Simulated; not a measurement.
Calculated ²H nuclear quadrupole resonance for NbHO₃

Cell: a Materials Project structure (computed, not necessarily an observed phase), atoms as given.

```
Nb H O
1.0
     6.70369    0.00000    0.00000
    -2.21330    6.35008    0.00000
    -2.22745   -3.12803    5.54098
Nb H O
4 4 12
Direct
  0.53201 0.52886 0.54179
  0.50701 0.02780 0.02794
  0.03666 0.51875 0.03075
  0.98731 0.02265 0.51571
  0.05238 0.73152 0.68069
  0.68770 0.04922 0.74097
  0.30350 0.05135 0.35663
  0.74297 0.68901 0.04729
  0.09133 0.30090 0.79348
  0.71244 0.81730 0.52212
  0.51139 0.69991 0.80586
  0.20407 0.49758 0.29057
  0.29225 0.81260 0.09881
  0.79495 0.08115 0.28419
  0.17415 0.87957 0.69852
  0.70067 0.17648 0.87997
  0.81175 0.52098 0.70754
  0.50157 0.29592 0.20275
  0.29367 0.17527 0.47671
  0.87822 0.69517 0.17372
```

Atom numbers follow the list; atoms alike are taken as one site, whose name carries the number of the first.

Computed with an electronic-structure code: DFT, r2SCAN, plane waves and PAW, scalar-relativistic, 500 eV cutoff, Γ-centred 4×4×4 k-points, Fermi–Dirac smearing 0.02 eV.

²H: I = 1, Q = 2.858 mb (year-2017 value). Static lattice, zero field.

**Question.** Predict the zero-field ²H lines of each site.

**Answer.** For I = 1 the lines are ν± = (3/4)|C_Q|(1 ± η/3) and ν₀ = |C_Q|η/2.

| site | atoms | V_zz (10²¹ V/m²) | C_Q (MHz) | η | line frequencies (MHz) |
| --- | --- | --- | --- | --- | --- |
| H5 | 5 | 3.11 | 0.215 | 0.12 | 0.0124, 0.155, 0.167 |
| H6 | 6 | 3.21 | 0.222 | 0.10 | 0.0112, 0.161, 0.172 |
| H7 | 7 | 3.31 | 0.229 | 0.10 | 0.0119, 0.166, 0.178 |
| H8 | 8 | 3.12 | 0.215 | 0.10 | 0.0106, 0.156, 0.167 |

At H5, H6, H7 and H8 V_zz points along its bond to O (within 2°) in each case.

At this cell the r2SCAN pressure is -8 GPa, so with r2SCAN the cell would shrink if it were relaxed. The entry's cell may itself be off. The largest force is 0.9 eV/Å, so the atoms aren't at the calculated equilibrium and relaxing them would move these values.

Cost: the run behind this (20 atoms in its input) took 3.4 min of wall time on one thread of Arm Neoverse V2. Launch command: `dft run input.yaml --threads 1 --pin off --max-ram 2560MiB --backend cpu --events-out ev --progress --plain --runs-dir out`. The host was shared, so the time is rough. The program was a development build.
